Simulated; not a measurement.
## Si: the effect of functional

Crystal: Si.

```
CELL_PARAMETERS angstrom
3.88174 0.00000 0.00000
-1.94087 3.36168 0.00000
0.00000 0.00000 6.41596
ATOMIC_POSITIONS crystal
Si 0.66667 0.33333 0.93699
Si 0.33333 0.66667 0.43699
Si 0.66667 0.33333 0.56301
Si 0.33333 0.66667 0.06301
```

This isn't the form of Si at room conditions, which is diamond.

The cell isn't the ideal one: volume scaled by 1.04.

Alike in all runs:

```yaml
Program: an electronic-structure code
Task: single point
Potentials_or_basis: all-electron LAPW, scalar-relativistic
Basis_error_allowed: 0.002 eV/atom
k_mesh: 8 × 8 × 4
Occupations: fermi-dirac, width 0.05 eV
Spin: no spin polarisation
```

```tsv
functional	cutoff	gap on the mesh (eV)	pressure (GPa)	largest force (eV/Å)
LDA	189 eV (chosen from the basis error)	?	?	?
PBEsol	189 eV (chosen from the basis error)	0.39	-3.8	0.02
r2SCAN	188 eV (chosen from the basis error)	0.68	-3.3	0.02
```

**Question.** What does the run with functional LDA give?

**Answer.** gap on the mesh 0.39 eV; pressure -5.2 GPa; largest force 0.03 eV/Å.

A k mesh can miss the band edges.

Runs at the PBE level aren't shown here.

Wall time of the runs with 4 atoms in the input: LDA single point, 1.6 s; PBEsol single point, 1.7 s; r2SCAN single point, 2 s. They ran on 2 threads of AMD EPYC 9R45 (Zen 5). The times give a sense of scale, and aren't a controlled comparison. The hosts were shared with other jobs. The program was a development build.
